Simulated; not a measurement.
From the elastic tensor of InGaN₂ at 8 GPa (stress–strain coefficients) to moduli and sound speeds

Computed with an electronic-structure code, DFT LDA, scalar-relativistic, plane waves, PAW. Settings: 420 eV plane-wave cutoff, Γ-centred 12×12×8 mesh, fixed occupations. No spin polarisation.

The structure is trigonal, space group P3m1 (No. 156). The conventional cell has a = 3.268 Å, b = 3.268 Å, c = 5.389 Å, α = 90.00°, β = 90.00°, γ = 120.00°. In (site symmetry 3m) is surrounded by 4 N at 2.06 to 2.12 Å. Ga (site symmetry 3m) has 4 N at 1.88 to 1.97 Å as nearest neighbours. N (site symmetry 3m) is surrounded by 1 Ga at 1.88 Å and 3 In at 2.06 Å. N (site symmetry 3m) has 3 Ga at 1.97 Å and 1 In at 2.12 Å as nearest neighbours.

Other phases may be more stable at this pressure. The bands were filled as in an insulator; under compression the gap may have closed between mesh points.

Relaxed-ion constants (GPa, on the Cartesian axes of the calculation):
```
297.8 149.2 135.4  -1.9   0.0   0.0
149.2 297.8 135.4   1.9   0.0   0.0
135.4 135.4 377.2   0.0   0.0   0.0
 -2.0   2.0   0.0  58.8   0.0   0.0
  0.0   0.0   0.0   0.0  58.8  -2.0
  0.0   0.0   0.0   0.0  -1.9  74.3
```

Density 7.083 g/cm³; 4 atoms in 49.83 Å³.

The values that follow are for a polycrystal of randomly turned grains, by Hill's mean where one number stands.

With S = C⁻¹: B_V = (C11+C22+C33+2(C12+C13+C23))/9, G_V = (C11+C22+C33−C12−C13−C23+3(C44+C55+C66))/15, 1/B_R = S11+S22+S33+2(S12+S13+S23), 15/G_R = 4(S11+S22+S33−S12−S13−S23)+3(S44+S55+S66); Hill is their mean. Then v_l = √((B+4G/3)/ρ), v_t = √(G/ρ), v_m = [(2/v_t³+1/v_l³)/3]^(−1/3) and Θ = (ħ/k_B)·v_m·(6π²n/V)^(1/3) for n atoms in the volume V; E = 9BG/(3B+G), ν = (3B−2G)/(2(3B+G)) and A^U = 5G_V/G_R + B_V/B_R − 6.

* Bulk modulus, Voigt / Reuss / Hill: 201.4 / 200.0 / 200.7 GPa
* Shear modulus, Voigt / Reuss / Hill: 75.2 / 71.3 / 73.3 GPa
* Young's modulus: 196 GPa
* Poisson ratio: 0.337
* Pugh ratio B/G: 2.74
* Universal anisotropy index: 0.28
* Longitudinal and transverse sound speeds: 6491 and 3216 m/s
* Debye temperature from the mean sound speed: 464 K

Whether InGaN2 exists in this form wasn't checked.

Cost: 1 run of about 5.6 core-minutes, on AMD EPYC 9R45 (Zen 5) (shared hosts).

The crystal is stiffest along c and softest in shear that slides the basal layers over one another (C33 = 377.2 GPa, C44 = 58.8 GPa). This is the usual pattern of wurtzite-like nitrides: axial strain directly loads the bonds parallel to c, whereas basal shear is taken up largely by bending bond angles. The small C14-type terms reflect the loss of the wurtzite screw axis through cation ordering, which evidently perturbs the elastic response only weakly.

The bond lengths show the size mismatch between the cations. Sharing one basal lattice stretches the Ga–N bonds in the layers and compresses the In–N ones, and the axial bonds compensate, shortening at Ga and lengthening at In.

The Pugh and Poisson ratios would conventionally suggest ductility, but in a tetrahedral, partly ionic semiconductor they more probably express weak angular stiffness relative to resistance to compression. They don't establish easy dislocation motion. The positive-definite tensor supports stability against small homogeneous strains, but not against phonons at finite wavevector.
